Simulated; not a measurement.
CsAu squeezed and stretched

A database entry relaxed whole under r2SCAN (Pm-3m):

```
Cs Au
1.0
     4.27419    0.00000    0.00000
     0.00000    4.27419    0.00000
     0.00000    0.00000    4.27419
Cs Au
1 1
Direct
  0.50000 0.50000 0.50000
  0.00000 0.00000 0.00000
```

The cell was scaled uniformly, its shape held, and the atoms relaxed at each volume with plane-wave PAW DFT (r2SCAN, 500 eV, 8×8×8 Γ-centred mesh, fermi-dirac occupations of width 0.020 eV; no spin, no spin-orbit coupling). One row is withheld.

```tsv
volume (Å³/atom)	energy over the lowest (meV/atom)	pressure (GPa)	gap over mesh and path (eV)
36.699	6.9	1.01	1.244
37.480	?	?	?
38.261	0.7	0.29	1.297
39.042	0.0	0.00	1.324
39.823	0.7	-0.27	1.348
40.604	2.5	-0.50	1.374
41.384	5.5	-0.71	1.398
```

Problem. Fit the pressures of the other rows to the third-order Birch-Murnaghan form.

Solution. With f = [(V₀/V)^(2/3) − 1]/2 and P = 3B₀f(1 + 2f)^(5/2)[1 + 3(B₀′ − 4)f/2], least squares gives V₀ = 39.03 Å³ an atom, B₀ = 14 GPa and B₀′ = 5.0; the rows miss the fit by less than 0.01 GPa. The slope of the energies differs from these pressures by less than 0.05 GPa.

Problem. How does the gap move with volume?

Solution. A parabola in ln(V/V₀) through the other rows has the slope dE_g/d ln V = +1.3 eV at V₀, so by B₀ the gap moves by -92 meV a GPa: it narrows under pressure.

Problem. What does the withheld row hold?

Solution. The fit gives 0.63 GPa at 37.480 Å³; the run gave 0.63 GPa and 2.9 meV an atom. Its gap is 1.270 eV, against 1.271 eV from the parabola.

Caveats: the shape of the cell was held; 0 K, fixed nuclei; the symmetry was kept, and this need not be the phase that is stable at 0 K; one mesh for all volumes; r2SCAN gaps lie as a rule under measured ones; the slope of the gap can be off by tens of per cent, more where shallow d levels or spin-orbit coupling act on the edges; no spin-orbit coupling, which narrows gaps of heavier elements; pressure is positive in compression.

Timing: 8 timed runs behind this (inputs of 2 atoms) needed 6 to 7.1 s of wall time each (median 6.5 s), on 2 threads of Intel Xeon Platinum 8488C (Sapphire Rapids). Launch command: `dft run input.yaml --threads 2 --pin off --max-ram 5632MiB --backend cpu --events-out ev --progress --plain --runs-dir out`. The hosts were shared, and the program was a development build.
